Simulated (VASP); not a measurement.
Input of a VASP 6.6.1 run:

The input POSCAR:

```
Cs2O
1.0
    2.1280000000      1.2286013728      6.3300000000
   -2.1280000000      1.2286013728      6.3300000000
    0.0000000000     -2.4572027457      6.3300000000
Cs O
2 1
Direct
    0.7440000000      0.7440000000      0.7440000000
    0.2560000000      0.2560000000      0.2560000000
    0.0000000000      0.0000000000      0.0000000000
```

File INCAR.step1:

```
PREC = Accurate
ENCUT = 450
EDIFF = 1E-8
ISMEAR = 0
SIGMA = 0.01
LREAL = False
LASPH = True
NELM = 100
ALGO = Normal
LWAVE = True
LCHARG = False
GGA = PS
```

The input INCAR.step2:

```
PREC = Accurate
ENCUT = 450
EDIFF = 1E-8
ISMEAR = 0
SIGMA = 0.01
LREAL = False
LASPH = True
NELM = 1
ALGO = Exact
LWAVE = True
LCHARG = False
GGA = PS
NBANDS = 237
LOPTICS = True
ISTART = 1
```

Contents of INCAR.step3:

```
PREC = Accurate
ENCUT = 450
EDIFF = 1E-8
ISMEAR = 0
SIGMA = 0.01
LREAL = False
LASPH = True
ALGO = EVGW0
LWAVE = True
LCHARG = False
GGA = PS
NELMGW = 1
NBANDS = 237
ENCUTGW = 100
NOMEGA = 64
PRECFOCK = Fast
ISTART = 1
NBANDSGW = 20
```

File INCAR.step4:

```
PREC = Accurate
ENCUT = 450
EDIFF = 1E-8
ISMEAR = 0
SIGMA = 0.01
LREAL = False
LASPH = True
ALGO = BSE
LWAVE = False
LCHARG = False
GGA = PS
NBANDS = 237
ENCUTGW = 100
NBANDSO = 3
NBANDSV = 6
ANTIRES = 0
OMEGAMAX = 20
PRECFOCK = Fast
ISTART = 1
NBSEEIG = 10
```

Contents of KPOINTS:

```
regular mesh
0
Gamma
  4 4 4
```

Potentials or basis: VASP PAW PBE potentials, release 64 (Cs_sv_GW, O_GW).

Launch:

```console
$ cat potpaw_PBE.64/Cs_sv_GW/POTCAR potpaw_PBE.64/O_GW/POTCAR > POTCAR
$ cp INCAR.step1 INCAR
$ mpirun -np 1 vasp_std > vasp.out
$ cp INCAR.step2 INCAR
$ mpirun -np 1 vasp_std > vasp.out
$ cp INCAR.step3 INCAR
$ mpirun -np 1 vasp_std > vasp.out
$ cp INCAR.step4 INCAR
$ mpirun -np 1 vasp_std > vasp.out
```

(1) What does it give for the quasiparticle gap?

(2) What does it give for the least direct quasiparticle gap?

(3) What does it give for the band gap on the k mesh, mean-field level?

Answers

(1) 1.81 eV.

(2) 2.46 eV.

(3) 1.05 eV, indirect (least direct gap 1.68 eV).

Caveat: the k mesh is coarse (spacing up to 0.43 Å⁻¹), so the values aren't converged; bands, screening cutoff and mesh are small and nothing is extrapolated, so the quasiparticle values aren't converged; spin-orbit coupling is left out, which moves the levels of the heavy elements.

The VASP run behind this (3 atoms in its input) took 52 min of wall time on one MPI rank of Intel Xeon Platinum 8488C (Sapphire Rapids). The host was shared with other jobs, which can slow a run.
